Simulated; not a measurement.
Theory: DFT PBE, scalar-relativistic, plane waves, PAW. Settings: cutoff 420 eV, Γ-centred meshes spaced at most about 0.3 Å⁻¹ (2π included), Gaussian smearing. No spin polarisation.

All energies are static (0 K, no zero-point motion).

Question: Which of these relaxed structures of InGa2N3 is the lowest in energy?
A.

```
In Ga N
1.0
     5.01048   -2.89020    0.00000
     5.01048    2.89020    0.00000
     0.00000    0.00000    5.39806
In Ga N
2 4 6
Direct
  0.32537 0.67463 0.98979
  0.67463 0.32537 0.48979
  0.00702 0.33381 0.99259
  0.66619 0.99298 0.99259
  0.99298 0.66619 0.49259
  0.33381 0.00702 0.49259
  0.02640 0.33371 0.35902
  0.66629 0.97360 0.35902
  0.97360 0.66629 0.85902
  0.33371 0.02640 0.85902
  0.30777 0.69223 0.39498
  0.69223 0.30777 0.89498
```

B.

```
In Ga N
1.0
    -1.57735    1.57735    6.62372
     1.57735   -1.57735    6.62372
     1.57735    1.57735   -6.62372
In Ga N
1 2 3
Direct
  0.00000 0.00000 0.00000
  0.67232 0.67232 0.00000
  0.32768 0.32768 0.00000
  0.82595 0.82595 0.00000
  0.50000 0.50000 0.00000
  0.17405 0.17405 0.00000
```

Answer: A. The other, B, lies 0.45 eV/atom higher. Forms: A Cmc2_1; B I4/mmm. Counting N atoms around Ga and In (those within 1.25 times the shortest such distance or 1.15 times the sum of covalent radii; a plus sign parts nearer from farther groups): A has In 4, Ga 4; B has In 6, Ga 1+5. Origin: A, reached from a Materials Project cell; B, invented. Shaken at random and relaxed again, A came back.

Cells without such a test can be saddle points. Some types were kept out of the candidates beforehand, so the set may lack a known form.
